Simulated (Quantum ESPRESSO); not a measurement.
GaP in Quantum ESPRESSO: the effect of functional

Crystal: GaP.

```xyz
4
Lattice="3.8417 0.0000 0.0000 -1.9209 3.3270 0.0000 0.0000 0.0000 6.3329" Properties=species:S:1:pos:R:3 pbc="T T T"
Ga    0.0000    2.2180    0.0003
Ga    1.9209    1.1090    3.1668
P     0.0000    2.2180    2.3682
P     1.9209    1.1090    5.5346
```

Measurements of this composition are mostly on another form, of space group No. 216.

Alike in all runs:

```yaml
Program: Quantum ESPRESSO 7.5
Task: dielectric tensor
Cutoff: 762 eV
Density_cutoff: 6095 eV
k_mesh: 6 × 6 × 2, shifted
Occupations: fermi-dirac, width 0.05 eV
Spin: no spin polarisation
```

```tsv
functional	potentials or basis	pressure (GPa)	dielectric constant (mean)
LDA	GBRV 1.5 LDA	-2.6	11.98
PBEsol	GBRV 1.5 PBEsol	?	?
WC	GBRV 1.5 PBE	-0.3	11.87
BLYP	GBRV 1.5 PBE	6.5	11.10
```

Question: What does the run with functional PBEsol give?

Answer: Pressure -0.5 GPa; dielectric constant 11.69 mean.

Caveats: all runs use coarse meshes; the potentials were made for another functional, which shifts forces and pressure (some runs); the cell is more than 3 GPa from zero pressure, which shifts response properties (some runs).

Run times: 4 timed runs behind this (inputs of 4 atoms) took 16 to 20 min of wall time each, on one thread of Intel Xeon at 2.5 GHz (Skylake/Cascade Lake). The hosts were shared with other jobs.
